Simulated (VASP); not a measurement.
# GaP (P6_3mc) in VASP: further runs

One crystal, GaP, is run at these levels: PBE; tasks: single point, relaxation of cell and atoms.

Everything below comes from runs of VASP 6.6.1. Logs are shortened: lines on timing, memory, paths and dates and some standing lists are left out, and cuts for length are marked.

## 1. The structure

Symmetry: P6_3mc, No. 186, hexagonal system. The conventional cell has a = 3.842 Å, b = 3.842 Å, c = 6.333 Å, α = 90.00°, β = 90.00°, γ = 120.00°. Ga (site symmetry 3m) is surrounded by 4 P at 2.36 to 2.37 Å. Around P (site symmetry 3m) lie 4 Ga at 2.36 to 2.37 Å.

Measurements of this composition are mostly on another form, of space group No. 216.

## 2. Single point, PBE

INCAR reads:

```
ALGO     = Normal         # electronic algorithm
EDIFF    = 1E-6           # SCF threshold, eV
ENCUT    = 520            # plane-wave cutoff, eV
GGA      = PE             # functional
ISIF     = 2              # what is computed and relaxed
ISMEAR   = 0              # smearing method
LASPH    = True           # aspherical terms in the spheres
LCHARG   = False          # write CHGCAR
LREAL    = False          # projectors in reciprocal space
LWAVE    = False          # write WAVECAR
NELM     = 80             # most SCF steps
PREC     = Accurate       # precision mode
SIGMA    = 0.03           # smearing width, eV
```

KPOINTS reads:

```
k-points
0
Gamma
  8 8 4
```

POSCAR reads:

```
GaP
1.0
    3.8417188846      0.0000000000      0.0000000000
   -1.9208594423      3.3270261483      0.0000000000
    0.0000000000      0.0000000000      6.3329327300
Ga P
2 2
Direct
    0.3333333333      0.6666666667      0.0000544900
    0.6666666667      0.3333333333      0.5000544900
    0.3333333333      0.6666666667      0.3739455100
    0.6666666667      0.3333333333      0.8739455100
```

Potentials or basis: VASP PAW PBE potentials, release 64 (Ga_d, P).

On the command line:

```console
$ cat potpaw_PBE.64/Ga_d/POTCAR potpaw_PBE.64/P/POTCAR > POTCAR
$ mpirun -np 1 vasp_std > vasp.out
```

OUTCAR:

```text
EDIFF = 1E-6
   ENCUT = 520
   GGA = PE
   ISIF = 2
   ISMEAR = 0
   LASPH = True
   LREAL = False
   NELM = 80
   PREC = Accurate

 ion  position               nearest neighbor table
   1  0.333  0.667  0.000-   4 2.36   4 2.36   4 2.36   3 2.37
   2  0.667  0.333  0.500-   3 2.36   3 2.36   3 2.36   4 2.37
   3  0.333  0.667  0.374-   2 2.36   2 2.36   2 2.36   1 2.37
   4  0.667  0.333  0.874-   1 2.36   1 2.36   1 2.36   2 2.37

  LATTYP: Found a hexagonal cell.
 ALAT       =     3.8417188846
 C/A-ratio  =     1.6484633364

  Lattice vectors:

 A1 = (   3.8417188846,   0.0000000000,   0.0000000000)
 A2 = (  -1.9208594423,   3.3270261483,   0.0000000000)
 A3 = (   0.0000000000,   0.0000000000,   6.3329327300)

Analysis of symmetry for initial positions (statically):
=====================================================================
 Subroutine PRICEL returns:
 Original cell was already a primitive cell.

 Routine SETGRP: Setting up the symmetry group for a
 hexagonal supercell.

 Subroutine GETGRP returns: Found 12 space group operations
 (whereof  6 operations were pure point group operations)
 out of a pool of 24 trial point group operations.

The static configuration has the point symmetry C_3v.
 The point group associated with its full space group is C_6v.

Analysis of symmetry for dynamics (positions and initial velocities):
=====================================================================
 Subroutine PRICEL returns:
 Original cell was already a primitive cell.

 Routine SETGRP: Setting up the symmetry group for a
 hexagonal supercell.

 Subroutine GETGRP returns: Found 12 space group operations
 (whereof  6 operations were pure point group operations)
 out of a pool of 24 trial point group operations.

The dynamic configuration has the point symmetry C_3v.
 The point group associated with its full space group is C_6v.

 Subroutine INISYM returns: Found 12 space group operations
 (whereof  6 operations are pure point group operations),
 and found     1 'primitive' translations

----------------------------------------------------------------------------------------

                                     Primitive cell

  volume of cell :      80.9444

  direct lattice vectors                    reciprocal lattice vectors
     3.841718885  0.000000000  0.000000000     0.260300150  0.150284361  0.000000000
    -1.920859442  3.327026148  0.000000000     0.000000000  0.300568723  0.000000000
     0.000000000  0.000000000  6.332932730     0.000000000  0.000000000  0.157904725

  length of vectors
     3.841718885  3.841718885  6.332932730     0.300568723  0.300568723  0.157904725

  position of ions in fractional coordinates (direct lattice)
     0.333333333  0.666666667  0.000054490
     0.666666667  0.333333333  0.500054490
     0.333333333  0.666666667  0.373945510
     0.666666667  0.333333333  0.873945510

  ion indices of the primitive-cell ions
   primitive index   ion index
                 1           1
                 2           2
                 3           3
                 4           4

----------------------------------------------------------------------------------------

 KPOINTS: k-points

Automatic generation of k-mesh.
 Grid dimensions read from file:
 generate k-points for:    8    8    4

 Generating k-lattice:

  Cartesian coordinates                     Fractional coordinates (reciprocal lattice)
     0.032537519  0.018785545  0.000000000     0.125000000 -0.000000000  0.000000000
     0.000000000  0.037571090  0.000000000     0.000000000  0.125000000  0.000000000
     0.000000000  0.000000000  0.039476181     0.000000000  0.000000000  0.250000000

  Length of vectors
     0.037571090  0.037571090  0.039476181

  Shift w.r.t. Gamma in fractional coordinates (k-lattice)
     0.000000000  0.000000000  0.000000000

 Subroutine IBZKPT returns following result:
 ===========================================

 Found     30 irreducible k-points:

 Following reciprocal coordinates:
            Coordinates               Weight
  0.000000  0.000000  0.000000      1.000000
  0.125000  0.000000  0.000000      6.000000
  0.250000  0.000000  0.000000      6.000000
  0.375000  0.000000  0.000000      6.000000
  0.500000  0.000000  0.000000      3.000000
  0.125000  0.125000  0.000000      6.000000
[... 16 lines left out ...]
  0.250000  0.000000  0.500000      6.000000
  0.375000  0.000000  0.500000      6.000000
 [... further k-points ...]
   k-points           NKPTS =     30   k-points in BZ     NKDIM =     30   number of bands    NBANDS=     22
   number of dos      NEDOS =    301   number of ions     NIONS =      4
   total plane-waves  NPLWV =  43200
   dimension x,y,z NGX =    30 NGY =   30 NGZ =   48
   dimension x,y,z NGXF=    60 NGYF=   60 NGZF=   96
   ions per type =               2   2
   NGX,Y,Z   is equivalent  to a cutoff of  12.98, 12.98, 12.60 a.u.
   NGXF,Y,Z  is equivalent  to a cutoff of  25.96, 25.96, 25.20 a.u.
 SYSTEM =  unknown system
   PREC   = accura    normal or accurate (medium, high low for compatibility)
   ISTART =      0    job   : 0-new  1-cont  2-samecut
   ICHARG =      2    charge: 1-file 2-atom 10-const
   ISPIN  =      1    spin polarized calculation?
   LNONCOLLINEAR =      F non collinear calculations
   LSORBIT =      F    spin-orbit coupling
   LASPH  =      T    aspherical Exc in radial PAW
   ENCUT  =  520.0 eV  38.22 Ry    6.18 a.u.   7.14  7.14 11.78*2*pi/ulx,y,z
   NELM   =     80;   NELMIN=  2; NELMDL= -5     # of ELM steps
   EDIFF  = 0.1E-05   stopping-criterion for ELM
   LREAL  =      F    real-space projection
   EDIFFG = 0.1E-04   stopping-criterion for IOM
   NSW    =      0    number of steps for IOM
   IBRION =     -1    ionic relax: 0-MD 1-quasi-New 2-CG
   NFREE  =      0    steps in history (QN), initial steepest desc. (CG)
   ISIF   =      2    stress and relaxation
   ISYM   =      2    0-nonsym 1-usesym 2-fastsym
   POTIM  = 0.5000    time-step for ionic-motion
   TEBEG  =    0.0;   TEEND  =   0.0 temperature during run
   PSTRESS=    0.0 pullay stress
   NELECT =      36.0000    total number of electrons
   NUPDOWN=      -1.0000    fix difference up-down
   EMIN   =  10.00;   EMAX   =-10.00  energy-range for DOS
   EFERMI =   0.00;   METHOD = LEGACY
   ISMEAR =     0;   SIGMA  =   0.03  broadening in eV -4-tet -1-fermi 0-gaus
   EFERMI_NEDOS =   21; number of points for ismear=-14 and -15
   IALGO  =     38    algorithm
   IMIX   =      4    mixing-type and parameters
     AMIX     =   0.40;   BMIX     =  1.00
     AMIX_MAG =   1.60;   BMIX_MAG =  1.00
  volume/ion in A,a.u.               =      20.24       136.56
  Fermi-wavevector in a.u.,A,eV,Ry     =   1.249626  2.361451 21.246389  1.561566
  Thomas-Fermi vector in A             =   2.383658
   LORBIT       =      0    0 simple, 1 ext, 2 COOP (PROOUT), +10 PAW based schemes
   GGA     = PE    functional components
   LHFCALC =     F    Hartree Fock is set to
   AEXX    =    0.0000 exact exchange contribution
   IVDW    =     0    specifies the selected vdW correction
   LEPSILON=     F    determine dielectric tensor
   LRPA    =     F    only Hartree local field effects (RPA)
 non-spin polarized calculation
 Gauss-broadening in eV      SIGMA  =   0.03
  energy-cutoff  :      520.00
  volume of cell :       80.94
 maximum number of plane-waves:      2200
 NGX is ok and might be reduce to    30
   NGX = 15   NGY = 15   NGZ = 23

 number of electron      35.9999989 magnetization

 Free energy of the ion-electron system (eV)
  ---------------------------------------------------
  ext. energy  EPLUGINS =         0.00000000
  ---------------------------------------------------
  free energy    TOTEN  =       -18.19751768 eV

  energy without entropy =      -18.19751768  energy(sigma->0) =      -18.19751768

 E-fermi :   4.8981     XC(G=0):  -9.8292

 val. band max:        4.7532254759   @ k =   0.0000   0.0000   0.0000
 cond. band min:       6.1197187815   @ k =   0.0000   0.0000   0.0000
 fundamental gap:      1.3664933057
 Fermi energy:         4.8981460307

 k-point     1 :       0.0000    0.0000    0.0000
  band No.  band energies     occupation
      1      -9.9826      2.00000
      2      -9.9003      2.00000
      3      -9.8956      2.00000
      4      -9.8956      2.00000
      5      -9.8812      2.00000
      6      -9.8812      2.00000
[... 14 lines left out ...]
     21       8.4056      0.00000
     22       8.4056      0.00000

 k-point     2 :       0.1250    0.0000    0.0000
  band No.  band energies     occupation
      1      -9.9870      2.00000
      2      -9.9108      2.00000
      3      -9.8953      2.00000
      4      -9.8909      2.00000
      5      -9.8756      2.00000
      6      -9.8751      2.00000
[... 14 lines left out ...]
     21       8.4039      0.00000
     22       8.7823      0.00000

 k-point     3 :       0.2500    0.0000    0.0000
  band No.  band energies     occupation
      1      -9.9987      2.00000
      2      -9.9432      2.00000
      3      -9.8856      2.00000
      4      -9.8812      2.00000
      5      -9.8610      2.00000
      6      -9.8608      2.00000
[... 14 lines left out ...]
     21       9.0558      0.00000
     22       9.3487      0.00000
[... 476 lines left out ...]
 k-point    23 :       0.2500    0.0000    0.5000
  band No.  band energies     occupation
      1      -9.9713      2.00000
      2      -9.9713      2.00000
      3      -9.8736      2.00000
      4      -9.8736      2.00000
      5      -9.8709      2.00000
      6      -9.8709      2.00000
[... 14 lines left out ...]
     21       9.1738      0.00000
     22       9.1738      0.00000

 k-point    24 :       0.3750    0.0000    0.5000
  band No.  band energies     occupation
      1      -9.9905      2.00000
      2      -9.9905      2.00000
      3      -9.8666      2.00000
      4      -9.8666      2.00000
      5      -9.8601      2.00000
      6      -9.8601      2.00000
[... 14 lines left out ...]
     21       8.2346      0.00000
     22       8.2346      0.00000

 [... further k-points ...]

------------------------ aborting loop because EDIFF is reached ----------------------------------------

  FORCE on cell =-STRESS in cart. coord.  units (eV):
  Direction    XX          YY          ZZ          XY          YZ          ZX
  --------------------------------------------------------------------------------------
  -------------------------------------------------------------------------------------
  Total        1.2176784      1.2176784      1.2029179      0.0000000      0.0000000      0.0000000
  in kB       24.1021898     24.1021899     23.8100267      0.0000000      0.0000000      0.0000000
  external PRESSURE =      24.0048021 kB  Pullay stress =       0.0000000 kB

 VOLUME and BASIS-vectors are now :
 -----------------------------------------------------------------------------
  energy-cutoff  :      520.00
  volume of cell :       80.94
      direct lattice vectors                 reciprocal lattice vectors
     3.841718885  0.000000000  0.000000000     0.260300150  0.150284361  0.000000000
    -1.920859442  3.327026148  0.000000000     0.000000000  0.300568723  0.000000000
     0.000000000  0.000000000  6.332932730     0.000000000  0.000000000  0.157904725

 POSITION                                       TOTAL-FORCE (eV/Angst)
 -----------------------------------------------------------------------------------
     -0.00000      2.21802      0.00035         0.000000      0.000000      0.002317
      1.92086      1.10901      3.16681        -0.000000     -0.000000      0.002317
     -0.00000      2.21802      2.36817         0.000000     -0.000000     -0.002317
      1.92086      1.10901      5.53464         0.000000     -0.000000     -0.002317
 -----------------------------------------------------------------------------------
    total drift:                               -0.000000     -0.000000     -0.000545

  FREE ENERGIE OF THE ION-ELECTRON SYSTEM (eV)
  ---------------------------------------------------
  free  energy   TOTEN  =       -18.1975176836 eV

  energy  without entropy=      -18.1975176836  energy(sigma->0) =      -18.19751768
```

Wall time 30 s (1 thread of Intel Xeon 6975P-C (Granite Rapids), shared host); peak memory 0.21 GiB.

Results:

| Property | Result |
| --- | --- |
| Free energy | -18.1975 eV |
| Pressure | 2.4 GPa |
| Band gap on the k mesh | 1.37 eV, direct |

Forces on the atoms (eV/Å):
```
Ga   0.000  0.000  0.002
Ga   0.000  0.000  0.002
P    0.000  0.000 -0.002
P    0.000  0.000 -0.002
```

A k mesh can miss the band edges.

[end of part 1 of 2]
